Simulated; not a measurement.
# Ideal shear of a crystal plane in GaN

The calculation used DFT PBE, scalar-relativistic, plane waves, PAW. Cutoff 420 eV, Γ-centred 10×10×3 k-points, Gaussian smearing of 0.05 eV. No spin polarisation. Energies are free energies at this smearing, counted from the undisturbed cell; pressure is positive in compression.

Zero of the scan (relaxed at this level):

```
Ga N
1.0
    -3.21843    0.00000    0.00000
    -1.60921   -2.78724    0.00000
     0.00000    0.00000   10.48606
Ga N
4 4
Direct
  0.33333 0.33333 0.15582
  0.33333 0.33333 0.65582
  0.66667 0.66667 0.90582
  0.66667 0.66667 0.40582
  0.33333 0.33333 0.84418
  0.33333 0.33333 0.34418
  0.66667 0.66667 0.09418
  0.66667 0.66667 0.59418
```

The cut lies on the cell's a–b face, a (0 0 1) plane (indices in the standard cell, whose axes needn't be the Cartesian ones shown) of area 8.97 Å², between layers 1.98 Å apart. Vector c is tilted by f times 1·a + 0·b (length 3.218 Å) with the atoms' Cartesian places fixed: one unrelaxed fault a cell. The traction is dγ/du, the slope of γ against the slip u in Å. Some rows repeat others by symmetry and weren't run.

| f | γ (mJ/m²) | traction (GPa) |
| --- | --- | --- |
| 0.0000 | 0 | 0.0 |
| 0.1000 | 165 | 10.3 |
| 0.2000 | 653 | 19.7 |
| 0.3000 | 1374 | 23.8 |
| 0.4000 | 2067 | 17.2 |
| 0.5000 | 2363 | 0.0 |
| 0.6000 | 2067 | -17.2 |
| 0.7000 | 1374 | -23.8 |
| 0.8000 | 653 | -19.7 |
| 0.9000 | 165 | -10.3 |

Read off the first barrier and the stress needed to climb it, and compare with Frenkel's sinusoid.

The first sampled maximum lies at f = 0.500, a slip of 1.61 Å, with γ ≈ 2363 mJ/m², which stands in for the unstable fault energy γ_us, and the steepest sampled slope before it is 23.8 GPa. A sinusoid γ = γ_us sin²(πu/λ) with its maximum there has λ = 3.22 Å and a largest slope πγ_us/λ = 23.1 GPa (1 mJ/m² per Å = 0.01 GPa). The stand-in is too high: the stress and forces give a traction of 5.3 GPa across the line at this point, so it is no saddle, and slip that bends off the line crosses lower.

Is there a metastable fault on this line?

Apart from points where γ returns to about zero, no local minimum shows among the samples, so at this sampling the line offers no fault for a dislocation to split on; a fault can still lie off the line.

The cut is rigid; relaxing the faces lowers these energies and usually the stresses.

Cost: 6 runs of about 5.5 core-minutes in all, on Arm Neoverse V1 (shared hosts).